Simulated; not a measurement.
The system is MnSe.

```
CELL_PARAMETERS angstrom
0.00000 2.73429 2.73429
2.73429 0.00000 2.73429
2.73429 2.73429 0.00000
ATOMIC_POSITIONS crystal
Se 0.50000 0.50000 0.50000
Mn 0.00000 0.00000 0.00000
```

The cell is a database's computed one.

Base run:

| Quantity | Value |
| --- | --- |
| Program | unnamed code |
| Functional | LDA |
| Potentials or basis | built-in PAW |
| Cutoff | 420 eV (not typed: the program's choice for these potentials) |
| k mesh | 8 × 8 × 8 |
| Occupations | fermi-dirac, width 0.05 eV |
| Spin | collinear spin, ferromagnetic start |
| Starting moments | [0.0, 4.0] μB |
| Hubbard terms | Mn d U = 1 eV |

Its results: band gap on the k mesh none (metal or under the smearing width); pressure -6.7 GPa; net moment 4.82 μB per cell; site moments Se +0.13; Mn +4.35 μB.

**Question.** After a change of settings the same cell gave: band gap on the k mesh none (metal or under the smearing width); pressure -4.4 GPa; net moment 4.97 μB per cell; site moments Se +0.14; Mn +4.46 μB. Which change was it?
A. hubbard terms from Mn d U = 1 eV to none; hubbard projectors from ortho-atomic (the default) to none
B. hubbard terms from Mn d U = 1 eV to Mn d U = 2 eV
C. hubbard terms from Mn d U = 1 eV to Mn d U = 5 eV

**Answer.** B.

Caveats: the magnetic or orbital state may not be the lowest; a cell with one magnetic atom can't hold antiferromagnetic order, which such compounds often take; the PAW data sets come from PBE, with cores solved anew for the run's functional, which leaves a small shift of forces and pressure.

Wall times with 2 atoms in the input: LDA+U band structure (7 runs), 6.2 to 7.8 s each; LDA band structure, 7 s. They ran on 2 threads of Arm Neoverse V1. Launch command: `dft run input.yaml --threads 2 --pin off --max-ram 5632MiB --backend cpu --events-out ev --progress --plain --runs-dir out`. Each time covers all that its run computed. The hosts were shared, so the times are rough. The program was a development build.
